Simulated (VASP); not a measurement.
LaS: single point with LDA

Crystal: LaS.

```
La S
1.0
     0.00000    2.92700    2.92700
     2.92700    0.00000    2.92700
     2.92700    2.92700    0.00000
La S
1 1
Cartesian
  0.0000 0.0000 0.0000
  2.9270 2.9270 2.9270
```

```
Program                : VASP 6.6.1
Task                   : single point
Functional             : LDA
Potentials or basis    : VASP PAW LDA potentials, release 64 (La_GW, S_GW)
Cutoff                 : 550 eV
k mesh                 : 8 × 8 × 8
Occupations            : gaussian, width 0.02 eV
Spin                   : no spin polarisation
Further INCAR settings : ALGO = Normal; EDIFF = 1.00e-06
```

```json
{
 "Pressure": "-3.8 GPa",
 "Band gap on the k mesh": "none (metal or under the smearing width)"
}
```

Levels at points of the mesh, in eV from the Fermi level:
| k point | band 4 | band 5 | band 6 | band 7 | band 8 | band 9 | band 10 | band 11 | band 12 |
| --- | --- | --- | --- | --- | --- | --- | --- | --- | --- |
| (0.00, 0.00, 0.00) | -16.45 | -13.78 | -3.20 | -3.20 | -3.20 | 0.18 | 0.18 | 0.18 | 1.19 |
| (0.50, 0.00, 0.00) | -16.50 | -12.23 | -5.72 | -4.69 | -4.69 | 1.01 | 1.34 | 1.34 | 1.68 |
| (0.50, 0.50, 0.00) | -16.73 | -13.66 | -3.59 | -3.24 | -3.24 | -1.88 | 1.52 | 1.53 | 1.64 |

Run time: 18 s on 1 thread of Intel(R) Xeon(R) Platinum 8559C (Emerald Rapids) (shared host), peak memory 0.16 GiB.

The run has no spin-orbit coupling, so splittings on La are missing.
